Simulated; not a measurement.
A run of the program is set up as follows.

input.yaml

```yaml
crystal:
  lattice:
    - [3.02, 0.0, 0.0]
    - [-1.51, 2.6153967194, 0.0]
    - [0.0, 0.0, 3.05]
  atoms:
    - { symbol: W, position: [0.0, 0.0, 0.0] }
    - { symbol: B, position: [0.6666666667, 0.3333333333, 0.5] }
    - { symbol: B, position: [0.3333333333, 0.6666666667, 0.5] }
hamiltonian:
  xc: r2scan
  pseudopotentials: { kind: paw }
kpoints:
  mp_grid: { grid: [6, 6, 5] }
scf:
  occupations: { method: fermi_dirac, width: 0.05 }
  n_extra_bands: 7
output:
  forces: true
  stress: true
  eigenvalues: true
  dos: { projected: true, de: 0.05, nscf_kmesh: { grid: [9, 9, 8] } }
  write_density: true
  write_potential: true
  elf: true
  volumetric_format: npy
```

Potentials or basis: built-in PAW.

Launch:

```sh
$ dft run input.yaml --threads 2 --pin off --max-ram 5632MiB --backend cpu --events-out ev --progress --plain --runs-dir out
```

Task: Predict the pressure.

Result: 32.1 GPa.

Task: What does it give for the band gap on the k mesh?

Result: None (metal or under the smearing width).

Stress tensor (GPa, compression positive):
```
27.72  0.00  0.00
 0.00 27.72  0.00
 0.00  0.00 40.77
```

Caveat: the k mesh is coarse (spacing up to 0.41 Å⁻¹), so the values aren't converged; the pressure on the cell as given is tens of GPa; the PAW data sets come from PBE, with cores solved anew for the run's functional, which leaves a small shift of forces and pressure; the density of states is complete only up to the lowest level of the last band computed. Spin-orbit coupling is left out, which matters for the levels of W.

Run time: the run behind this (3 atoms in its input) needed 2 s of wall time on 2 threads of Arm Neoverse V1, with a peak memory of 0.34 GiB. The host was shared with other jobs. The program was a development build.
